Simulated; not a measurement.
Run this with the program through its Python package and show what comes out.

The script, `euh3pd_restart.py`:
```python
'''Start a denser mesh for EuH3Pd from a saved density.'''

import warnings

import dft as az
from ase import Atoms

config = {
    'functional': 'pbe',
    'vdw': 'D4',
    'smearing': 'fermi_dirac',
    'width_ev': 0.05,
}

warnings.simplefilter('ignore', az.DeckWarning)

atoms = Atoms(
    ['Eu', 'H', 'H', 'H', 'Pd'],
    scaled_positions=[
        [0.5, 0.5, 0.5],
        [0.5, 0.0, 0.0],
        [0.0, 0.5, 0.0],
        [0.0, 0.0, 0.5],
        [0.0, 0.0, 0.0],
    ],
    cell=[
        [3.8001, 0.0, 0.0],
        [0.0, 3.8001, 0.0],
        [0.0, 0.0, 3.8001],
    ],
    pbc=True,
)
atoms.set_initial_magnetic_moments([7, 0.0, 0.0, 0.0, 0.0])
system = az.Crystal.from_ase(atoms)

calc = (
    system.calculation()
    .functional(config['functional'], dispersion=config['vdw'])
    .pseudopotentials('paw')
    .occupations(config['smearing'], width=config['width_ev'])
    .spin('collinear')
)
coarse = calc.kpoints(*(3, 3, 3)).checkpoint(write='ground.run').run(threads=1, pin='off').report
warm = calc.kpoints(*(6, 6, 6)).checkpoint(read='ground.run').run(threads=1, pin='off').report
cold = calc.kpoints(*(6, 6, 6)).run(threads=1, pin='off').report
for label, rep in (('coarse', coarse), ('fine, from the saved density', warm), ('fine, fresh start', cold)):
    print(f'{label:30s} F = {rep["free_energy_ev"]:.5f} eV  iterations {rep["n_iterations"]}')
```

`python euh3pd_restart.py` gives:
```text
coarse                         F = -15791.04669 eV  iterations 12
fine, from the saved density   F = -15790.95974 eV  iterations 11
fine, fresh start              F = -15790.95974 eV  iterations 13
```

Caveats:
- Total energies depend on the potentials; only differences at equal settings carry meaning. A total without «per atom» is that of the cell as typed.
- Open f shells: without a Hubbard U, without spin-orbit coupling; the state reached hangs on the start and needn't be the lowest.
- Dispersion corrections can be off by several per cent in the lattices of metals, and by several GPa in the pressure at a fixed cell.
- The mesh is modest for a metal, so energies can be off by several to tens of meV an atom and pressures by half a GPa or more; differences at equal mesh fare better.
- The starting cell is as deposited in a crystallographic database; the results hold for this polymorph, which needn't be the stable one.
- Hardware and time: 5.6 s on 1 thread of AMD EPYC 9R45 96-Core Processor (Zen 5) (shared host), peak memory 0.5 GiB.

(Lines on the test bed's own set-up are left out of the output.)
